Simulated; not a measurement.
Level of theory: DFT PBE, scalar-relativistic, plane waves, PAW. All cells share a 420 eV cutoff and Γ-centred k meshes spaced about 0.3 Å⁻¹ or finer (0.25 for metals, 2π included). No spin polarisation.

Relaxed structures of SbPd, with energies over the first row. Coordination counts Sb atoms around Pd (those within 1.25 times the shortest such distance or 1.15 times the sum of covalent radii, 1.27 where that leaves under three; a plus sign parts nearer from farther groups).

```tsv
#	form	sites	V (Å³/atom)	coordination	ΔE (meV/atom)
1	nickel arsenide type, P6_3/mmc	Sb 2d; Pd 2a	21.1	Pd 6	0
2	P-62m	Sb 2d, 1a; Pd 3f	21.9	Pd 5+1	183
```

A further structure, relaxed alike:

```
Sb Pd
1.0
     3.41295    0.00000    0.00000
     0.00000    3.41295    0.00000
     0.00000    0.00000    3.41295
Sb Pd
1 1
Direct
  0.50000 0.50000 0.50000
  0.00000 0.00000 0.00000
```

Q: Where does it fall in the ranking, and at what energy?

A: It falls between rows 1 and 2, 169 meV/atom above row 1, with space group Pm-3m (No. 221) and 19.9 Å³/atom; it is of the caesium chloride type. Counting Sb atoms around Pd, this cell has Pd 8 and row 1 has Pd 6. Sb has 8 Pd at 2.96 Å and 6 Sb at 3.41 Å; Pd has 8 Sb at 2.96 Å and 6 Pd at 3.41 Å.

For metals, differences of a few meV/atom aren't resolved. These runs have no spin–orbit coupling, which can matter for Sb. Trial moments fell under 0.15 μB along the way in P6_3/mmc, Pm-3m and P-62m; another start might hold them. With atoms moved at random, row 1 came back. Row 2 and the further cell had no clear such test and can be saddle points. Row 1 has the structure into which a cell as deposited in COD relaxes.

Wall time of the runs, where recorded: PBE single point (3 runs, 2 to 6 atoms), 7.5 to 50 s each on one thread; PBE cell relaxation (4 runs, 2 to 6 atoms), 46 s to 4.9 min each on one thread; PBE phonon run, 8.2 min on 3 threads. They ran on Intel Xeon at 2.5 GHz (Skylake/Cascade Lake). Launch command of the longest: `dft run input.yaml --threads 3 --pin off --max-ram 7680MiB --backend cpu --events-out ev --progress --plain --runs-dir out`. Each time covers all that its run computed. The hosts were shared, and the program was a development build.
